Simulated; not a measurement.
**Structures of NbAs: which is lowest?**

Plane-wave DFT with scalar-relativistic PAW potentials, cutoff 420 eV, Γ-centred meshes chosen by cell and gap, Gaussian smearing with energies taken to zero width. Every cell was relaxed (cell and atoms) in a run of its own, within the symmetry of its start. Functional: PBEsol.

Relaxed structures (starts from databases or built by putting these elements on another compound's sites):
A. P-6m2, 2 atoms in the computed cell, a = 3.381 Å, c = 3.461 Å; sites (symmetry × multiplicity) Nb -6m2 × 1, As -6m2 × 1; start: built
B. I4_1md, 4 atoms in the computed cell, a = 3.439 Å, c = 11.593 Å; sites (symmetry × multiplicity) Nb 2mm. × 4, As 2mm. × 4; start: database

Q: Rank them by energy. Could pressure change the order?

A:
```csv
structure,group,E − E(lowest) (meV/atom),V (Å³/atom),gap on mesh (eV)
B,I4_1md,0.0,17.14,0.00
A,P-6m2,7.3,17.13,0.00
```

B is lowest, 7 meV/atom under A. The two lowest differ in volume by under 3 %, too little for a first-order estimate of what pressure does to that pair (other pairs aren't weighed here); with rigid cells even 3 % in favour of the higher one would need about 2 GPa. Other structures may lie lower than all of these, and vibrations aren't counted.

One of the runs behind this, the PBEsol cell relaxation (2 atoms in its input), needed 2 min on one thread (processor not recorded). Launch command: `dft run input.yaml --threads 1 --pin off --max-ram 1331MiB --backend cpu --events-out ev --progress --plain --runs-dir out`. The program was a development build.
